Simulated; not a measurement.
# LaAs2 (P2_1/c): other levels of theory at one geometry

The task here is to estimate one member of a computed series from the others.

Program: an electronic-structure code. Level of theory: DFT at several levels, plane waves, PAW. These are calculated values, not measurements.

3 further runs of the same task are left out: 3 that didn't finish.

### The starting structure

The structure is monoclinic, space group P2_1/c (No. 14). The conventional cell has a = 4.249 Å, b = 6.973 Å, c = 10.772 Å, α = 90.00°, β = 106.94°, γ = 90.00°. As (site symmetry 1) is surrounded by 1 As at 2.50 Å and 5 La at 3.07 to 3.27 Å. As (site symmetry 1) has 4 As at 2.50 to 3.43 Å and 4 La at 3.16 to 3.29 Å as nearest neighbours. La (site symmetry 1) is surrounded by 9 As at 3.07 to 3.29 Å.

Structure file:

```cif
data_structure
_symmetry_space_group_name_H-M 'P2_1/c'
_symmetry_Int_Tables_number 14
_cell_length_a 4.2492
_cell_length_b 6.9729
_cell_length_c 10.7725
_cell_angle_alpha 90.000
_cell_angle_beta 106.942
_cell_angle_gamma 90.000
_cell_volume 305.32
loop_
_atom_site_label
_atom_site_type_symbol
_atom_site_symmetry_multiplicity
_atom_site_Wyckoff_symbol
_atom_site_fract_x
_atom_site_fract_y
_atom_site_fract_z
_atom_site_occupancy
As1 As 4 e 0.46468 0.35018 0.17228 1
As2 As 4 e 0.27867 0.62290 0.44977 1
La1 La 4 e 0.90960 0.68333 0.13813 1
```

This cell comes from an earlier session at PBE: 25.444 Å³/atom at 0.00 GPa, on a 6×4×4 mesh, mesh gap 0.16 eV.

Levels to run: r²SCAN; PBEsol; LDA. Hardware: 4 threads of Arm Neoverse V2, shared host.

The first run:

File input.yaml:

```yaml
crystal:
  lattice:
    - [4.249130196, 0.0, -0.0151077416]
    - [0.0, 6.9729086576, 0.0]
    - [-3.1024501513, 0.0, 10.3160345067]
  atoms:
    - { symbol: As, position: [0.464684494, 0.3501829389, 0.1722794353] }
    - { symbol: As, position: [0.535315506, 0.8501829389, 0.3277205647] }
    - { symbol: As, position: [0.535315506, 0.6498170611, 0.8277205647] }
    - { symbol: As, position: [0.464684494, 0.1498170611, 0.6722794353] }
    - { symbol: As, position: [0.2786681573, 0.6229008305, 0.449769108] }
    - { symbol: As, position: [0.7213318427, 0.1229008305, 0.050230892] }
    - { symbol: As, position: [0.7213318427, 0.3770991695, 0.550230892] }
    - { symbol: As, position: [0.2786681573, 0.8770991695, 0.949769108] }
    - { symbol: La, position: [0.9095979722, 0.6833271268, 0.138127715] }
    - { symbol: La, position: [0.0904020278, 0.1833271268, 0.361872285] }
    - { symbol: La, position: [0.0904020278, 0.3166728732, 0.861872285] }
    - { symbol: La, position: [0.9095979722, 0.8166728732, 0.638127715] }
basis:
  ecutwfc: 500
  ecutrho_ratio: 4
kpoints:
  mp_grid: { grid: [6, 4, 4] }
hamiltonian:
  xc: r2scan
scf:
  occupations: { method: gaussian, width: 0.05 }
output:
  forces: true
  stress: true
  eigenvalues: true
  populations: true
  hubbard: { sites: [{ species: La, l: f }] }
  write_density: true
  write_potential: true
  elf: true
  volumetric_format: npy
```

Command:

```sh
$ dft run input.yaml --threads 4 --pin off --max-ram 8192MiB --backend cpu --events-out ev --progress --plain --runs-dir out
```

Steps of the session up to this table: r²SCAN; PBEsol; LDA.

One table of the session follows, with a row left open; its other results are not shown here.

| level | gap on the mesh (eV) | pressure (GPa) |
| --- | --- | --- |
| PBE | 0.16 | 0.0 |
| LDA | ? | ? |
| PBEsol | 0.12 | -3.2 |
| r²SCAN | 0.34 | -0.4 |

Q: Estimate the row for LDA from the others.

The run gave: gap on the mesh (eV): 0.14; pressure (GPa): -4.8. In the column «gap on the mesh (eV)» it lies between PBEsol (0.12) and PBE (0.16).

The pressure runs from -4.8 GPa (LDA) to 0.0 GPa (PBE); a negative pressure means that level wants a smaller cell, a positive one a larger cell. The gap is widest with r²SCAN (0.34 eV) and narrowest with PBEsol (0.12 eV). Total energies of different levels have different zeros and can't be compared.

Wall time of the runs with 12 atoms in the input: LDA single point, 26 s; PBEsol single point, 26 s; r2SCAN single point, 68 s; PBE single point, 2.1 min. They ran on 4 threads of Arm Neoverse V2. Each time covers all that its run computed. The machines were shared with other jobs. The program was a development build.
